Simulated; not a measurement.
**LaTe: the effect of functional**

The system is LaTe.

```
CELL_PARAMETERS angstrom
0.00000 3.21800 3.21800
3.21800 0.00000 3.21800
3.21800 3.21800 0.00000
ATOMIC_POSITIONS crystal
La 0.00000 0.00000 0.00000
Te 0.50000 0.50000 0.50000
```

Alike in all runs:

* Program: an electronic-structure code
* Task: band structure
* Potentials or basis: all-electron LAPW, scalar-relativistic
* Cutoff: 163 eV (chosen from the basis error)
* Basis error allowed: 0.001 eV/atom
* k mesh: 7 × 7 × 7
* Occupations: fermi-dirac, width 0.05 eV
* Spin: no spin polarisation

```csv
functional,pressure (GPa)
PBEsol,?
LDA,-2.5
r2SCAN,1.7
```

Task: What does the run with functional PBEsol give?

Result: Pressure -1.2 GPa.

Run times: 3 timed runs behind this (inputs of 2 atoms) took 6.9 to 10 s of wall time each, on 2 threads of Arm Neoverse V1. The hosts were shared, and the program was a development build.
